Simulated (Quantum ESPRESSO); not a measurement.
# LuSb (Fm-3m) in Quantum ESPRESSO: reference runs

Aim: a first look at LuSb with PBE, on the cell as given and on a disturbed one.

Everything below comes from runs of Quantum ESPRESSO 7.5. Logs are shortened: lines on timing, memory, paths and dates and some standing lists are left out, and cuts for length are marked.

### 1 The structure

The structure is cubic, space group Fm-3m (No. 225). The conventional cell has a = 6.079 Å, b = 6.079 Å, c = 6.079 Å, α = 90.00°, β = 90.00°, γ = 90.00°. Lu (site symmetry m-3m) is surrounded by 6 Sb at 3.04 Å. Around Sb (site symmetry m-3m) lie 6 Lu at 3.04 Å.

The cell is a database's computed one.

### 2 Single point, PBE

Input file pw.in:

```
&CONTROL
  calculation = 'scf'
  prefix = 'pwscf'
  outdir = './tmp'
  pseudo_dir = './pseudo'
  tprnfor = .true.
  tstress = .true.
  disk_io = 'nowf'
/
&SYSTEM
  ibrav = 0
  nat = 2
  ntyp = 2
  ecutwfc = 55
  ecutrho = 440
  nbnd = 28
  occupations = 'smearing'
  smearing = 'fd'
  degauss = 0.00367493
/
&ELECTRONS
  conv_thr = 4d-10
  electron_maxstep = 120
  mixing_beta = 0.5
/
ATOMIC_SPECIES
Lu   174.9668 Lu.paw.z_25.atompaw.wentzcovitch.v1.2.upf
Sb   121.7600 sb_pbe_v1.4.uspp.F.UPF
CELL_PARAMETERS angstrom
   0.0000000000    3.0393308489    3.0393308489
   3.0393308489    0.0000000000    3.0393308489
   3.0393308489    3.0393308489    0.0000000000
ATOMIC_POSITIONS crystal
Lu     0.0000000000    0.0000000000    0.0000000000
Sb     0.5000000000    0.5000000000    0.5000000000
K_POINTS automatic
8 8 8 0 0 0
```

Potentials or basis: SSSP 1.3 efficiency PBE.

Command:

```console
> OMP_NUM_THREADS=1 pw.x -in pw.in > pw.out
```

pw.out:

```text
This program is part of the open-source Quantum ESPRESSO suite
     for quantum simulation of materials; please cite
         "P. Giannozzi et al., J. Phys.:Condens. Matter 21 395502 (2009);
         "P. Giannozzi et al., J. Phys.:Condens. Matter 29 465901 (2017);
         "P. Giannozzi et al., J. Chem. Phys. 152 154105 (2020);
     in publications or presentations arising from this work. More details at

     file Lu.paw.z_25.atompaw.wentzcovitch.v1.2.upf: wavefunction(s)  6S 0P 5D 0D 0F renormalized
     Message from routine setup:
     using ibrav=0 with symmetry is DISCOURAGED, use correct ibrav instead

     G-vector sticks info
     --------------------
     sticks:   dense  smooth     PW     G-vecs:    dense   smooth      PW
     Sum        1993    1003    301                58887    20827    3479

     Using Slab Decomposition

     bravais-lattice index     =            0
     lattice parameter (alat)  =       8.1225  a.u.
     unit-cell volume          =     378.9313 (a.u.)^3
     number of atoms/cell      =            2
     number of atomic types    =            2
     number of electrons       =        40.00
     number of Kohn-Sham states=           28
     kinetic-energy cutoff     =      55.0000  Ry
     charge density cutoff     =     440.0000  Ry
     scf convergence threshold =      4.0E-10
     mixing beta               =       0.5000
     number of iterations used =            8  plain     mixing
     Exchange-correlation=  SLA  PW   PBX  PBC
                           (   1   4   3   4   0   0   0)

     celldm(1)=   8.122540  celldm(2)=   0.000000  celldm(3)=   0.000000
     celldm(4)=   0.000000  celldm(5)=   0.000000  celldm(6)=   0.000000

     crystal axes: (cart. coord. in units of alat)
               a(1) = (   0.000000   0.707107   0.707107 )
               a(2) = (   0.707107   0.000000   0.707107 )
               a(3) = (   0.707107   0.707107   0.000000 )

     reciprocal axes: (cart. coord. in units 2 pi/alat)
               b(1) = ( -0.707107  0.707107  0.707107 )
               b(2) = (  0.707107 -0.707107  0.707107 )
               b(3) = (  0.707107  0.707107 -0.707107 )

     PseudoPot. # 1 for Lu read from file:
     Lu.paw.z_25.atompaw.wentzcovitch.v1.2.upf
     Pseudo is Projector augmented-wave + core cor, Zval = 25.0
     Generated using ATOMPAW code
     Shape of augmentation charge: BESSEL
     Using radial grid of 1118 points,  8 beta functions with:
                l(1) =   0
                l(2) =   0
                l(3) =   1
                l(4) =   1
                l(5) =   2
                l(6) =   2
                l(7) =   3
                l(8) =   3
     Q(r) pseudized with 0 coefficients

     PseudoPot. # 2 for Sb read from file:
     sb_pbe_v1.4.uspp.F.UPF
     Pseudo is Ultrasoft + core correction, Zval = 15.0
     Generated by new atomic code, or converted to UPF format
     Using radial grid of  891 points,  6 beta functions with:
                l(1) =   0
                l(2) =   0
                l(3) =   1
                l(4) =   1
                l(5) =   2
                l(6) =   2
     Q(r) pseudized with  8 coefficients,  rinner =    1.350   1.350   1.350
                                                       1.350   1.350

     atomic species   valence    mass     pseudopotential
     Lu               25.00   174.96680     Lu( 1.00)
     Sb               15.00   121.76000     Sb( 1.00)

     48 Sym. Ops., with inversion, found

   Cartesian axes

     site n.     atom                  positions (alat units)
         1        Lu     tau(   1) = (   0.0000000   0.0000000   0.0000000  )
         2        Sb     tau(   2) = (   0.7071068   0.7071068   0.7071068  )

     number of k points=    29  Fermi-Dirac smearing, width (Ry)=  0.0037
                       cart. coord. in units 2pi/alat
        k(    1) = (   0.0000000   0.0000000   0.0000000), wk =   0.0039062
        k(    2) = (   0.0883883   0.0883883  -0.0883883), wk =   0.0312500
        k(    3) = (   0.1767767   0.1767767  -0.1767767), wk =   0.0312500
        k(    4) = (   0.2651650   0.2651650  -0.2651650), wk =   0.0312500
        k(    5) = (  -0.3535534  -0.3535534   0.3535534), wk =   0.0156250
        k(    6) = (   0.1767767   0.0000000   0.0000000), wk =   0.0234375
[... 21 lines left out ...]
        k(   28) = (  -0.7071068   0.1767767  -0.0000000), wk =   0.0468750
        k(   29) = (  -0.7071068   0.3535534   0.0000000), wk =   0.0234375

     Dense  grid:    58887 G-vectors     FFT dimensions: (  60,  60,  60)

     Smooth grid:    20827 G-vectors     FFT dimensions: (  40,  40,  40)

     Initial potential from superposition of free atoms

     starting charge      38.9962, renormalised to      40.0000
     Starting wfcs are   41 randomized atomic wfcs

     Self-consistent Calculation

     iteration #  1     ecut=    55.00 Ry     beta= 0.50
     Davidson diagonalization with overlap
     ethr =  1.00E-02,  avg # of iterations =  5.9

     total energy              =   -1256.58768976 Ry
     estimated scf accuracy    <       9.30157987 Ry

     iteration #  2     ecut=    55.00 Ry     beta= 0.50
     Davidson diagonalization with overlap
     ethr =  1.00E-02,  avg # of iterations =  3.0
[... 127 lines left out ...]
     total energy              =   -1265.26481930 Ry
     estimated scf accuracy    <          4.8E-10 Ry

     iteration # 21     ecut=    55.00 Ry     beta= 0.50
     Davidson diagonalization with overlap
     ethr =  1.20E-12,  avg # of iterations =  3.0

     End of self-consistent calculation

          k = 0.0000 0.0000 0.0000 (  2637 PWs)   bands (ev):

   -43.9624 -15.4229 -15.4229 -15.3893 -15.3893 -15.3893 -14.5810 -14.5810
   -14.5810   2.3116   7.3800   7.3800   7.3800   7.3936   7.4216   7.4216
     7.4216  13.5347  13.5347  13.5347  13.9364  13.9364  13.9364  14.6526
    14.6526  16.3136  19.5248  24.0188

          k = 0.0884 0.0884-0.0884 (  2655 PWs)   bands (ev):

   -43.9622 -15.4321 -15.4321 -15.3900 -15.3889 -15.3889 -14.5887 -14.5711
   -14.5711   2.4915   7.3786   7.3846   7.3846   7.3953   7.4190   7.4190
     7.4217  11.9629  12.6198  12.6198  14.2260  14.2260  14.3850  15.7248
    15.7248  17.4929  20.0361  22.3408
[... 15 lines left out ...]
          k =-0.3536-0.3536 0.3536 (  2608 PWs)   bands (ev):

   -43.9613 -15.4830 -15.4830 -15.3949 -15.3855 -15.3855 -14.6324 -14.5173
   -14.5173   4.0285   7.4036   7.4036   7.4043   7.4180   7.4180   7.4226
     7.4395   7.8327  10.8761  10.8761  15.8634  15.9853  15.9853  16.0932
    18.6689  18.6689  20.5351  20.5351

          k = 0.1768 0.0000 0.0000 (  2637 PWs)   bands (ev):

   -43.9622 -15.4439 -15.4225 -15.3896 -15.3891 -15.3891 -14.5831 -14.5831
   -14.5653   2.5450   7.3833   7.3833   7.3838   7.3960   7.4189   7.4195
     7.4195  11.5810  12.6853  12.6853  13.5857  14.7698  15.1122  15.1122
    15.5061  18.2683  20.2247  21.9268

          k = 0.2652 0.0884-0.0884 (  2613 PWs)   bands (ev):

   -43.9619 -15.4610 -15.4318 -15.3907 -15.3881 -15.3879 -14.5965 -14.5749
   -14.5477   2.9193   7.3819   7.3903   7.3956   7.3996   7.4130   7.4157
     7.4196  10.3552  11.7544  12.0402  13.7937  14.9954  15.2495  16.2921
    16.8191  19.4767  20.5532  21.0470
[... 22 lines left out ...]
          k =-0.0884-0.2652 0.2652 (  2615 PWs)   bands (ev):

   -43.9616 -15.4738 -15.4476 -15.3918 -15.3872 -15.3869 -14.6079 -14.5680
   -14.5253   3.3132   7.3839   7.3978   7.4028   7.4051   7.4084   7.4133
     7.4204   9.4436  11.2120  11.2867  14.7881  14.9944  15.6366  16.6107
    18.1727  19.0255  20.8222  20.8529

          k = 0.0000-0.1768 0.1768 (  2619 PWs)   bands (ev):

   -43.9620 -15.4535 -15.4337 -15.3905 -15.3885 -15.3882 -14.5859 -14.5853
   -14.5469   2.7722   7.3804   7.3867   7.3936   7.3981   7.4141   7.4177
     7.4205  10.8571  11.9242  11.9592  14.2722  14.8668  15.1760  15.2837
    17.2499  18.7526  20.6222  20.9614

          k = 0.3536 0.0000 0.0000 (  2610 PWs)   bands (ev):

   -43.9617 -15.4644 -15.4214 -15.3904 -15.3874 -15.3874 -14.5894 -14.5894
   -14.5603   3.1134   7.3895   7.3895   7.3988   7.4021   7.4126   7.4146
     7.4146   9.8947  12.0863  12.0863  12.9325  15.0769  15.8971  16.3633
    16.3633  19.0470  21.7553  21.7944

          k = 0.4419 0.0884-0.0884 (  2606 PWs)   bands (ev):

   -43.9614 -15.4616 -15.4308 -15.3910 -15.3862 -15.3854 -14.6062 -14.5821
   -14.5624   3.5023   7.3903   7.3949   7.4058   7.4074   7.4108   7.4128
     7.4147   9.3355  11.2083  11.7115  13.2890  15.5653  15.9035  16.7817
    17.1725  18.0024  21.1737  21.9498
[... 8 lines left out ...]
          k =-0.0884-0.4419 0.4419 (  2603 PWs)   bands (ev):

   -43.9611 -15.4732 -15.4479 -15.3904 -15.3870 -15.3844 -14.6201 -14.5802
   -14.5321   4.0280   7.3925   7.4054   7.4069   7.4110   7.4115   7.4170
     7.4311   8.6529  10.1558  11.0227  14.6564  15.8070  15.9087  17.0238
    18.1473  18.2527  21.0343  21.5440

          k = 0.0000-0.3536 0.3536 (  2622 PWs)   bands (ev):

   -43.9613 -15.4816 -15.4455 -15.3904 -15.3875 -15.3856 -14.5998 -14.5947
   -14.5189   3.7504   7.3944   7.4001   7.4071   7.4103   7.4106   7.4149
     7.4189   8.8976  10.5043  11.0358  15.1765  15.5006  16.0491  16.2448
    17.8040  19.5862  20.6597  20.8934

          k = 0.5303-0.0000 0.0000 (  2606 PWs)   bands (ev):

   -43.9612 -15.4445 -15.4203 -15.3912 -15.3841 -15.3841 -14.5999 -14.5976
   -14.5976   3.6380   7.3910   7.3910   7.4063   7.4086   7.4120   7.4120
     7.4140   9.3000  11.8447  11.8447  12.4288  15.2153  15.4277  16.7933
    16.7933  17.9716  22.8800  23.0472

          k =-0.0884-0.6187 0.6187 (  2602 PWs)   bands (ev):

   -43.9610 -15.4323 -15.4297 -15.3913 -15.3837 -15.3829 -14.6225 -14.5972
   -14.5885   3.8380   7.3902   7.3936   7.4046   7.4105   7.4127   7.4128
     7.4146   9.3541  10.8282  11.6228  12.9424  15.1740  15.9244  16.6624
    16.8097  18.1362  22.2375  23.0378

          k = 0.0000-0.5303 0.5303 (  2600 PWs)   bands (ev):

   -43.9610 -15.4519 -15.4338 -15.3902 -15.3857 -15.3832 -14.6205 -14.6001
   -14.5609   4.0011   7.3904   7.4014   7.4053   7.4090   7.4120   7.4144
     7.4224   9.5550   9.6488  11.2745  13.6065  15.9311  16.2487  16.7031
    16.9415  18.5568  21.6131  21.6961

          k =-0.7071 0.0000 0.0000 (  2586 PWs)   bands (ev):

   -43.9610 -15.4228 -15.4198 -15.3916 -15.3823 -15.3823 -14.6310 -14.6016
   -14.6016   3.8153   7.3896   7.3896   7.4038   7.4114   7.4118   7.4123
     7.4123   9.3772  11.7982  11.7982  12.2474  14.3350  15.5899  16.7486
    16.7486  18.1796  23.2825  23.4641

          k = 0.3536 0.1768 0.0000 (  2617 PWs)   bands (ev):

   -43.9616 -15.4707 -15.4363 -15.3909 -15.3872 -15.3867 -14.5924 -14.5920
   -14.5369   3.3151   7.3889   7.3931   7.4034   7.4056   7.4085   7.4135
     7.4178   9.5688  11.2643  11.4332  14.0386  15.4101  15.8572  16.2310
    17.8293  18.7103  20.7399  20.9905

          k =-0.2652-0.4419 0.6187 (  2616 PWs)   bands (ev):

   -43.9612 -15.4738 -15.4475 -15.3913 -15.3867 -15.3851 -14.6156 -14.5758
   -14.5318   3.7961   7.3929   7.4022   7.4064   7.4076   7.4131   7.4171
     7.4185   8.8312  10.6013  11.0575  14.5520  15.6561  16.0526  16.8230
    17.6822  18.8797  20.4571  21.1012
[... 15 lines left out ...]
          k =-0.0884-0.4419 0.6187 (  2611 PWs)   bands (ev):

   -43.9610 -15.4594 -15.4321 -15.3901 -15.3867 -15.3830 -14.6195 -14.5984
   -14.5552   4.0039   7.3919   7.4007   7.4053   7.4099   7.4121   7.4128
     7.4256   9.2607  10.0867  10.8364  14.2382  15.4451  16.0982  16.7996
    17.2296  18.9417  21.1862  21.9603

          k = 0.0000-0.3536 0.5303 (  2617 PWs)   bands (ev):

   -43.9611 -15.4694 -15.4369 -15.3891 -15.3880 -15.3837 -14.6096 -14.6031
   -14.5401   4.0135   7.3926   7.4029   7.4072   7.4082   7.4112   7.4154
     7.4290   9.0089  10.0874  10.8308  14.7809  15.2954  16.0758  16.6921
    17.6739  19.1980  21.0917  21.2111

          k =-0.7071 0.1768-0.0000 (  2594 PWs)   bands (ev):

   -43.9610 -15.4420 -15.4220 -15.3911 -15.3845 -15.3823 -14.6256 -14.6049
   -14.5781   3.9245   7.3918   7.3936   7.4041   7.4112   7.4114   7.4117
     7.4184   9.5142  10.7364  10.7756  13.6151  14.9096  16.4260  16.5292
    16.7507  18.4330  22.2867  22.4845

          k =-0.7071 0.3536 0.0000 (  2608 PWs)   bands (ev):

   -43.9610 -15.4622 -15.4220 -15.3887 -15.3887 -15.3823 -14.6142 -14.6142
   -14.5557   4.0435   7.3931   7.4013   7.4013   7.4107   7.4107   7.4114
     7.4287   9.9599   9.9599  10.0248  15.0335  15.2708  15.2708  16.7527
    17.2149  20.2913  20.9810  21.7737

     the Fermi energy is    12.7154 ev

!    total energy              =   -1265.26481930 Ry
     estimated scf accuracy    <          1.3E-11 Ry
     smearing contrib. (-TS)   =      -0.00022827 Ry
     internal energy E=F+TS    =   -1265.26459103 Ry

     The total energy is F=E-TS. E is the sum of the following terms:
     one-electron contribution =    -521.44261427 Ry
     hartree contribution      =     244.48810553 Ry
     xc contribution           =     -85.64517270 Ry
     ewald contribution        =    -410.41438503 Ry
     one-center paw contrib.   =    -492.25052456 Ry

     convergence has been achieved in  21 iterations

     Forces acting on atoms (cartesian axes, Ry/au):

     atom    1 type  1   force =     0.00000000   -0.00000000    0.00000000
     atom    2 type  2   force =    -0.00000000   -0.00000000    0.00000000

     Total force =     0.000000     Total SCF correction =     0.000000

     Computing stress (Cartesian axis) and pressure

          total   stress  (Ry/bohr**3)                   (kbar)     P=        4.46
   0.00003031  -0.00000000  -0.00000000            4.46       -0.00       -0.00
  -0.00000000   0.00003031  -0.00000000           -0.00        4.46       -0.00
  -0.00000000  -0.00000000   0.00003031           -0.00       -0.00        4.46

=------------------------------------------------------------------------------=
   JOB DONE.
=------------------------------------------------------------------------------=
```

Wall time 1.9 min (1 thread of Arm Neoverse V2, shared host); peak memory 0.63 GiB.

What came out:

- Free energy: -17214.8049 eV
- Pressure: 0.4 GPa
- Band gap on the k mesh: none (metal or under the smearing width)

(Part 1 of 2 ends here.)
